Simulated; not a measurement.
Runs of the program on Ca3PbO. It takes space group Pm-3m (No. 221, cubic). The conventional cell has a = 4.847 Å, b = 4.847 Å, c = 4.847 Å, α = 90.00°, β = 90.00°, γ = 90.00°. Around Pb (site symmetry m-3m) lie 12 Ca at 3.43 Å. Ca (site symmetry 4/mmm) has 2 O at 2.42 Å as nearest neighbours. Around O (site symmetry m-3m) lie 6 Ca at 2.42 Å.

| task | spin | cell | target pressure (GPa) | points for each segment of the path | gap on the mesh (eV) | pressure (GPa) |
| --- | --- | --- | --- | --- | --- | --- |
| relaxation of cell and atoms | off | relaxed to 30 GPa | 30 | - | none | 30.0 |
| relaxation of cell and atoms | off | relaxed to 20 GPa | 20 | - | none | 20.0 |
| relaxation of cell and atoms | off | relaxed to 5 GPa | 5 | - | none | 5.0 |
| band structure | SOC, no magnetisation | as given | - | 14 | 0.20 | (a) |
| relaxation of cell and atoms | off | relaxed | 0 | - | none | 0.0 |
| relaxation of cell and atoms | off | relaxed to 2 GPa | 2 | - | none | 2.0 |
| band structure | off | as given | - | 14 | none | -1.6 |
| relaxation of cell and atoms | off | relaxed to 10 GPa | 10 | - | none | 10.0 |

Alike in all rows: level PBEsol; potentials or basis built-in PAW; k mesh 6 × 6 × 6; cutoff (eV) 420; smearing fermi-dirac 0.05 eV.

Task: Estimate the missing entries.

Result: (a) -1.8.

Caveats: the PAW data sets come from PBE, with cores solved anew for the run's functional, which leaves a small shift of forces and pressure; the plane-wave basis is chosen anew once the cell has moved, so the energies of steps on either side of that aren't comparable (some runs); the k mesh misses the band edges, so the gap on the mesh is wider than the one along the path (some runs); spin-orbit coupling is left out, which moves the levels of the heavy elements (some runs).

A k mesh can miss the band edges, and rows without SOC leave out spin-orbit coupling on Pb.

A gap of «none» marks a metal or a gap under the smearing width.

Wall time of the runs with 5 atoms in the input: PBEsol band structure, 12 s on 2 threads of Arm Neoverse V1; PBEsol cell relaxation (6 runs), 15 to 19 s each on 2 threads of Arm Neoverse V2; PBEsol band structure with spin-orbit coupling, 80 s on 2 threads of Arm Neoverse V1. Launch command: `dft run input.yaml --threads 2 --pin off --max-ram 5632MiB --backend cpu --events-out ev --progress --plain --runs-dir out`. Each time covers all that its run computed. The hosts were shared, and the program was a development build.
